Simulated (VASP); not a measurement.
## AgO: single point with PBE

The system is AgO.

```
Ag O
1.0
     0.00000    2.40800    2.40800
     2.40800    0.00000    2.40800
     2.40800    2.40800    0.00000
Ag O
1 1
Cartesian
  0.0000 0.0000 0.0000
  1.2040 1.2040 1.2040
```

```
Program             : VASP 6.6.1
Task                : single point
Functional          : PBE
Potentials or basis : VASP PAW PBE potentials, release 64 (Ag, O)
Cutoff              : 520 eV
k mesh              : 10 × 10 × 10
Occupations         : gaussian, width 0.1 eV
Spin                : no spin polarisation
```

The pressure is 17.8 GPa and the band gap on the k mesh is none (metal or under the smearing width).

Levels at points of the mesh, in eV from the Fermi level:
```tsv
k point	band 7	band 8	band 9	band 10	band 11	band 12
(0.00, 0.00, 0.00)	0.30	0.91	0.91	0.91	14.21	14.21
(0.50, 0.00, 0.00)	-2.85	-0.04	-0.04	5.58	7.04	14.10
(0.50, 0.50, 0.00)	-1.87	-1.44	-1.44	6.13	9.22	11.70
```

Wall time 22 s on 1 thread of Intel(R) Xeon(R) Platinum 8559C (Emerald Rapids) (shared host), peak memory 0.16 GiB.

Caveat: so large a pressure means that the cell lies far from this level's equilibrium, or that cutoff or potentials fall short; an odd number of electrons without spin polarisation forces a metal; a magnetic or distorted state may lie lower.
